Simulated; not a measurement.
Wanted: the native input for a run.

| Property | Result |
| --- | --- |
| Task | band structure |
| Functional | PBE |
| Potentials or basis | built-in PAW |
| Cutoff | 420 eV (not typed: the program's choice for these potentials) |
| k mesh | 8 × 8 × 8 |
| Occupations | fermi-dirac, width 0.05 eV |
| Spin | no spin polarisation |
| Path | [["G", "L", "B1"], ["B", "Z", "G", "X"], ["Q", "F", "P1", "Z"], ["L", "P"]] |
| Points for each segment of the path | 14 |

BiO:

```
CELL_PARAMETERS angstrom
1.99990 1.15464 3.12233
-1.99990 1.15464 3.12233
0.00000 -2.30928 3.12233
ATOMIC_POSITIONS crystal
Bi 0.00727 0.00727 0.00727
O 0.26773 0.26773 0.26773
```

The cell comes from a database or a generator and needn't be the stable form of this composition.

The input as run:

input.yaml

```yaml
crystal:
  lattice:
    - [1.9998985427, 1.154641962, 3.1223286876]
    - [-1.9998985427, 1.154641962, 3.1223286876]
    - [0.0, -2.309283924, 3.1223286876]
  atoms:
    - { symbol: Bi, position: [0.007272, 0.007272, 0.007272] }
    - { symbol: O, position: [0.267728, 0.267728, 0.267728] }
hamiltonian:
  xc: pbe
  pseudopotentials: { kind: paw }
kpoints:
  mp_grid: { grid: [8, 8, 8] }
  band_path:
    path:
      - [[0.0, 0.0, 0.0], [0.5, 0.0, 0.0], [0.5, 0.2578354534, -0.2578354534]]
      - [[0.7421645466, 0.5, 0.2578354534], [0.5, 0.5, 0.5], [0.0, 0.0, 0.0], [0.3789177267, 0.0, -0.3789177267]]
      - [[0.6210822733, 0.3789177267, 0.0], [0.5, 0.5, 0.0], [0.6210822733, 0.6210822733, 0.2578354534], [0.5, 0.5, 0.5]]
      - [[0.5, 0.0, 0.0], [0.7421645466, 0.3789177267, 0.3789177267]]
    npoints: 14
scf:
  occupations: { method: fermi_dirac, width: 0.05 }
  n_extra_bands: 6
output:
  forces: true
  stress: true
  eigenvalues: true
  fatbands: true
```

Potentials or basis: built-in PAW.

Run with:

```console
$ dft run input.yaml --threads 2 --pin off --max-ram 5632MiB --backend cpu --events-out ev --progress --plain --runs-dir out
```

Results of the run:

The pressure is 0.4 GPa. The largest force is 0.014 eV/Å. The band gap on the k mesh is none (metal or under the smearing width).

Caveat: spin-orbit coupling is left out, which moves the levels of the heavy elements; an odd number of electrons without spin polarisation forces a metal; a magnetic or distorted state may lie lower.

Wall time 6.2 s on 2 threads of Arm Neoverse V2, on a shared host, peak memory 0.34 GiB.
